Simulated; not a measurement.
## Au: ¹⁹⁷Au nuclear quadrupole resonance

Cell: a structure deposited in the COD, whose atoms a relaxation with PBE at fixed cell left in place.

```cif
data_structure
_symmetry_space_group_name_H-M 'P 1'
_symmetry_Int_Tables_number 1
_cell_length_a 2.9000
_cell_length_b 2.9000
_cell_length_c 4.8800
_cell_angle_alpha 90.000
_cell_angle_beta 90.000
_cell_angle_gamma 120.000
_cell_volume 35.54
loop_
_atom_site_label
_atom_site_type_symbol
_atom_site_fract_x
_atom_site_fract_y
_atom_site_fract_z
_atom_site_occupancy
Au1 Au 0.33333 0.66667 0.75000 1
Au2 Au 0.66667 0.33333 0.25000 1
```

Atom numbers follow the list; atoms alike are taken as one site, whose name carries the number of the first.

Method: Kohn–Sham DFT, PBE, plane waves and PAW, scalar-relativistic, 420 eV cutoff, Γ-centred 18×18×10 k-points, Fermi–Dirac smearing 0.05 eV.

¹⁹⁷Au: I = 3/2, Q = 547.0 mb (year-2017 value). Static lattice, zero field.

(1) Predict the zero-field ¹⁹⁷Au lines of each site.

Results:

(1) For I = 3/2 there is one line, ν = (|C_Q|/2)(1 + η²/3)^½.

```
site  atoms  V_zz (10²¹ V/m²)  C_Q (MHz)     η  line frequencies (MHz)
  Au   1, 2              1.14       15.0  0.00                    7.51
```

An axis of threefold or higher order runs through Au, so V_zz lies along it and η is zero.

The run finds no gap above 0.1 eV (a metal, or nearly one), so the gradients can move by 10 % or more with the k-mesh. Spin–orbit coupling is left out, which by the program's warning shifts gradients at and beside heavy atoms such as Au by some per cent, and by up to a factor of two.

Time and hardware: the run behind this (2 atoms in its input) took 12 s of wall time on one thread of Arm Neoverse V1, with a peak memory of 0.47 GiB. The command was `dft run input.yaml --threads 1 --pin off --max-ram 3072MiB --backend cpu --events-out ev --progress --plain --runs-dir out`. The host was shared, and the program was a development build.
